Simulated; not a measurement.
Crystal: In2Te3.

```
Te In
1.0
    -2.23709    6.70678    3.22436
     2.23709   -6.70678    3.22436
     2.23709    6.70678   -3.22436
Te In
3 2
Direct
  0.37098 0.02343 0.34755
  0.97318 0.97318 0.00000
  0.67588 0.02343 0.65245
  0.07875 0.24005 0.83869
  0.40136 0.24005 0.16131
```

The cell is a database's computed one.

Base run:

- Program: an electronic-structure code
- Functional: HSE06
- Potentials or basis: built-in PAW
- Cutoff: 420 eV (not typed: the program's choice for these potentials)
- k mesh: 6 × 6 × 6
- Occupations: fermi-dirac, width 0.05 eV
- Spin: no spin polarisation

Its results: band gap on the k mesh 0.83 eV, indirect (least direct gap 0.89 eV); pressure -1.3 GPa; largest force 0.245 eV/Å.

Question: The run is repeated on the same cell with these changes: functional from HSE06 to PBE0. What comes out?

Answer: Band gap on the k mesh 1.43 eV, indirect (least direct gap 1.49 eV); pressure -1.5 GPa; largest force 0.266 eV/Å.

Caveats: spin-orbit coupling is left out, which moves the levels of the heavy elements; the PAW data sets come from PBE, with cores solved anew for the run's functional, which leaves a small shift of forces and pressure; the thresholds are loose for stress.

Wall time of the runs with 5 atoms in the input: PBE0 single point, 2 min; HSE06 band structure, 10 min. They ran on one NVIDIA H100 GPU, with 2 threads of AMD EPYC 7R13 (Zen 3). The times give a sense of scale, and aren't a controlled comparison. The hosts were shared, and the program was a development build.
